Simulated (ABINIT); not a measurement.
# ZrB (Fm-3m) in ABINIT: reference runs, part 2 of 2

ABINIT 10.8.3 (patched build). The steps go on from the part before.

## (3) Single point, PBE (atoms moved at random, drawn with an rms of 0.05 Å)

Contents of run.abi:

```
# Pseudopotentials
pp_dirpath "./"
pseudos "Zr.GGA_PBE-JTH.xml, B.GGA_PBE-JTH.xml"

# Structure
acell 3*1.0 Angstrom
rprim
     0.0000000000     2.3250000000     2.3250000000
     2.3250000000     0.0000000000     2.3250000000
     2.3250000000     2.3250000000     0.0000000000
ntypat 2
znucl 40 5
natom 2
typat 1 2
xred
    -0.0015920000     0.0098860000     0.0041700000
     0.5024290000     0.4913190000     0.5152160000
chkprim 0
chksymtnons 0
tolsym 1.0e-6

# Plane-wave basis
ecut 17.0
pawecutdg 34.0

# k points
kptopt 1
ngkpt 10 10 10
nshiftk 1
shiftk 0.0 0.0 0.0

# Exchange and correlation
ixc 11

# Bands and occupations
nband 12
occopt 3
tsmear 0.00183747

# SCF cycle
nstep 100
tolvrs 1.0e-9

# Output
iomode 3
prtwf 0
prtden 0
prteig 0
prtebands 0
```

Potentials or basis: JTH PAW PBE v2.0.

Launch:

```sh
> abinit run.abi > log 2>&1
```

run.abo:

```text
.Version 10.8.3 of ABINIT
 Symmetries : space group P1 (#  1); Bravais aP (primitive triclinic)
================================================================================
 Values of the parameters that define the memory need of the present run
     intxc =       0    ionmov =       0      iscf =      17    lmnmax =      18
     lnmax =       6     mgfft =      24  mpssoang =       3    mqgrid =    3001
     natom =       2  nloc_mem =       2    nspden =       1   nspinor =       1
    nsppol =       1      nsym =       1    n1xccc =       1    ntypat =       2
    occopt =       3   xclevel =       2
       mpw =         577          nfft =       13824          nkpt =         504
 PAW method is used; the additional fine FFT grid is defined by:
   mgfftf=        36    nfftf =     46656
================================================================================
================================================================================

--------------------------------------------------------------------------------
------------- Echo of variables that govern the present computation ------------
--------------------------------------------------------------------------------
 -outvars: echo values of preprocessed input variables --------
            acell      1.8897261259E+00  1.8897261259E+00  1.8897261259E+00 Bohr
              amu      9.12240000E+01  1.08110000E+01
          chkprim           0
      chksymtnons           0
             ecut      1.70000000E+01 Hartree
                       outvar_i_n : Printing only first  50 k-points.
              ixc          11
                       outvar_i_n : Printing only first  50 k-points.
         kptrlatt       10    0    0      0   10    0      0    0   10
          kptrlen      6.21350744E+01
            natom           2
            nband          12
            ngfft          24      24      24
          ngfftdg          36      36      36
             nkpt         504
            nstep         100
             nsym           1
           ntypat           2
                       prtocc : prtvol=0, do not print more k-points.
           occopt           3
        pawecutdg      3.40000000E+01 Hartree
         pawxcdev           0
           prtden           0
        prtebands           0
           prteig           0
            prtwf           0
            rprim      0.0000000000E+00  2.3250000000E+00  2.3250000000E+00
                       2.3250000000E+00  0.0000000000E+00  2.3250000000E+00
                       2.3250000000E+00  2.3250000000E+00  0.0000000000E+00
          spgroup           1
           tolsym      1.00000000E-06
           tolvrs      1.00000000E-09
           tsmear      1.83747000E-03 Hartree
            typat      1  2
           useylm           1
                       outvars : Printing only first  50 k-points.
           xangst      3.2680200000E-02  5.9938500000E-03  1.9283550000E-02
                       2.3401938750E+00  2.3660246250E+00  2.3104641000E+00
            xcart      6.1756627740E-02  1.1326734940E-02  3.6440628235E-02
                       4.4223255053E+00  4.4711385484E+00  4.3661443727E+00
             xred     -1.5920000000E-03  9.8860000000E-03  4.1700000000E-03
                       5.0242900000E-01  4.9131900000E-01  5.1521600000E-01
            znucl       40.00000    5.00000

================================================================================

 chkinp: Checking input parameters for consistency.

================================================================================
== DATASET  1 ==================================================================

--- !DatasetInfo
iteration_state: {dtset: 1, }
dimensions: {natom: 2, nkpt: 504, mband: 12, nsppol: 1, nspinor: 1, nspden: 1, mpw: 577, }
cutoff_energies: {ecut:  17.0, pawecutdg:  34.0, }
electrons: {nelect:   1.50000000E+01, charge:   0.00000000E+00, occopt:   3.00000000E+00, tsmear:   1.83747000E-03, }
meta: {optdriver: 0, ionmov: 0, optcell: 0, iscf: 17, paral_kgb: 0, }
...

[... 96 lines left out ...]
cartesian_forces: # hartree/bohr
- [ -3.28935618E-03,   6.60869037E-03,  -6.37794713E-03, ]
- [  3.28935618E-03,  -6.60869037E-03,   6.37794713E-03, ]
force_length_stats: {min:   9.75565795E-03, max:   9.75565795E-03, mean:   9.75565795E-03, }
...

 Integrated electronic density in atomic spheres:
 ------------------------------------------------
 Atom  Sphere_radius  Integrated_density
    1        2.22030          9.20151165
    2        1.70617          1.81265930

================================================================================

 ----iterations are completed or convergence reached----

 Mean square residual over all n,k,spin=   44.066E-08; max=  68.222E-05
 reduced coordinates (array xred) for    2 atoms
      -0.001592000000      0.009886000000      0.004170000000
       0.502429000000      0.491319000000      0.515216000000
 rms dE/dt=  2.5934E-02; max dE/dt=  4.2474E-02; dE/dt below (all hartree)
    1      -0.001013068847      0.042474285423     -0.014583298010
    2       0.001014524209     -0.042474498317      0.014584443248

 cartesian coordinates (angstrom) at end:
    1      0.03268020000000     0.00599385000000     0.01928355000000
    2      2.34019387500000     2.36602462500000     2.31046410000000

 cartesian forces (hartree/bohr) at end:
    1     -0.00328935618270     0.00660869036697    -0.00637794713308
    2      0.00328935618270    -0.00660869036697     0.00637794713308
 frms,max,avg= 5.6324317E-03 6.6086904E-03   2.976E-08 -1.601E-07 -5.532E-09 h/b

 cartesian forces (eV/Angstrom) at end:
    1     -0.16914549569512     0.33983252221101    -0.32796722806002
    2      0.16914549569512    -0.33983252221101     0.32796722806002
 frms,max,avg= 2.8963129E-01 3.3983252E-01   1.530E-06 -8.232E-06 -2.845E-07 e/A
 length scales=  1.889726125908  1.889726125908  1.889726125908 bohr
              =  1.000000000000  1.000000000000  1.000000000000 angstroms
 Fermi (or HOMO) energy (hartree) =   0.41301   Average Vxc (hartree)=  -0.45083
 Eigenvalues (hartree) for nkpt= 504  k points:
 kpt#   1, nband= 12, wtk=  0.00100, kpt=  0.0000  0.0000  0.0000 (reduced coord)
  -1.30616   -0.48820   -0.48818   -0.48813    0.10696    0.48183    0.48281    0.48370
   0.53872    0.54276    0.55576    0.56343
      occupation numbers for kpt#   1
   2.00000    2.00000    2.00000    2.00000    2.00000    0.00000    0.00000    0.00000
   0.00000    0.00000    0.00000    0.00000
 prteigrs : prtvol=0 or 1, do not print more k-points.

--- !EnergyTerms
iteration_state     : {dtset: 1, }
comment             : Components of total free energy in Hartree
kinetic             :  1.40841787248625E+01
hartree             :  6.92890534173994E+00
xc                  : -8.00504048777938E+00
Ewald energy        : -4.43752106739940E+01
psp_core            :  1.75041871537975E+00
local_psp           : -3.21194628040678E+01
PAW spherical_terms :  1.13514044659340E+01
internal            : -5.03848067179250E+01
'-kT*entropy'       : -3.01625481223802E-04
total_energy        : -5.03851083434062E+01
total_energy_eV     : -1.37104864417803E+03
...

--- !EnergyTermsDC
iteration_state     : {dtset: 1, }
comment             : '"Double-counting" decomposition of free energy'
band_energy         : -3.37467201626698E+00
Ewald energy        : -4.43752106739940E+01
psp_core            :  1.75041871537975E+00
xc_dc               : -5.70696212516493E+00
PAW spherical_terms :  1.32161780941300E+00
internal            : -5.03848082906331E+01
'-kT*entropy'       : -3.01625481223802E-04
total_energy_dc     : -5.03851099161144E+01
total_energy_dc_eV  : -1.37104868697360E+03
...

--- !EnergyTermsWithPAWCore
iteration_state     : {dtset: 1, }
comment             : 'Components of total free energy, including PAW core contributions'
Total energy        : -3.62366145983464E+03
Total energy DC     : -3.62366146140735E+03
Total energy (eV)   : -9.86048516082358E+04
Total energy DC (eV): -9.86048516510314E+04
...

 Cartesian components of stress tensor (hartree/bohr^3)
  sigma(1 1)= -1.17099877E-03  sigma(3 2)= -4.62493404E-06
  sigma(2 2)= -1.17958401E-03  sigma(3 1)=  2.32500604E-06
  sigma(3 3)= -1.17881638E-03  sigma(2 1)= -2.40545828E-06

-Cartesian components of stress tensor (GPa)         [Pressure=  3.4613E+01 GPa]
- sigma(1 1)= -3.44519733E+01  sigma(3 2)= -1.36070257E-01
- sigma(2 2)= -3.47045597E+01  sigma(3 1)=  6.84040393E-02
- sigma(3 3)= -3.46819753E+01  sigma(2 1)= -7.07710261E-02

== END DATASET(S) ==============================================================
================================================================================

 -outvars: echo values of variables after computation  --------
            acell      1.8897261259E+00  1.8897261259E+00  1.8897261259E+00 Bohr
           etotal     -5.0385109916E+01
            fcart     -3.2893561827E-03  6.6086903670E-03 -6.3779471331E-03
                       3.2893561827E-03 -6.6086903670E-03  6.3779471331E-03
            rprim      0.0000000000E+00  2.3250000000E+00  2.3250000000E+00
                       2.3250000000E+00  0.0000000000E+00  2.3250000000E+00
                       2.3250000000E+00  2.3250000000E+00  0.0000000000E+00
           strten     -1.1709987728E-03 -1.1795840080E-03 -1.1788163817E-03
                      -4.6249340379E-06  2.3250060376E-06 -2.4054582838E-06
           xangst      3.2680200000E-02  5.9938500000E-03  1.9283550000E-02
                       2.3401938750E+00  2.3660246250E+00  2.3104641000E+00
             xred     -1.5920000000E-03  9.8860000000E-03  4.1700000000E-03
                       5.0242900000E-01  4.9131900000E-01  5.1521600000E-01
 Calculation completed.
```

Results:

| Item | Value |
| --- | --- |
| Free energy | -1371.0487 eV |
| Pressure | 34.6 GPa |
| Largest force | 0.502 eV/Å |
| Band gap on the k mesh | none (metal or under the smearing width) |
| Valence electrons inside the program's atomic spheres | Zr 9.20; B 1.81 |

Forces on the atoms (eV/Å):
```
Zr  -0.169  0.340 -0.328
B    0.169 -0.340  0.328
```

Levels at points of the mesh, in eV from the Fermi level:
| k point | band 6 | band 7 | band 8 | band 9 | band 10 | band 11 |
| --- | --- | --- | --- | --- | --- | --- |
| (0.00, 0.00, 0.00) | 1.87 | 1.90 | 1.92 | 3.42 | 3.53 | 3.88 |
| (0.50, 0.00, 0.00) | -3.62 | -1.41 | -1.40 | 5.77 | 5.78 | 7.37 |
| (0.00, 0.50, 0.00) | -3.60 | -1.42 | -1.41 | 5.78 | 5.78 | 7.38 |
| (0.50, 0.50, 0.00) | -1.13 | -0.30 | 2.53 | 2.56 | 5.50 | 6.94 |
| (0.00, 0.00, 0.50) | -3.61 | -1.41 | -1.40 | 5.77 | 5.78 | 7.37 |
| (0.50, 0.00, 0.50) | -1.13 | -0.30 | 2.53 | 2.56 | 5.50 | 6.94 |
| (0.00, 0.50, 0.50) | -1.14 | -0.30 | 2.53 | 2.58 | 5.50 | 6.94 |
| (0.50, 0.50, 0.50) | -3.62 | -1.41 | -1.40 | 5.77 | 5.78 | 7.37 |
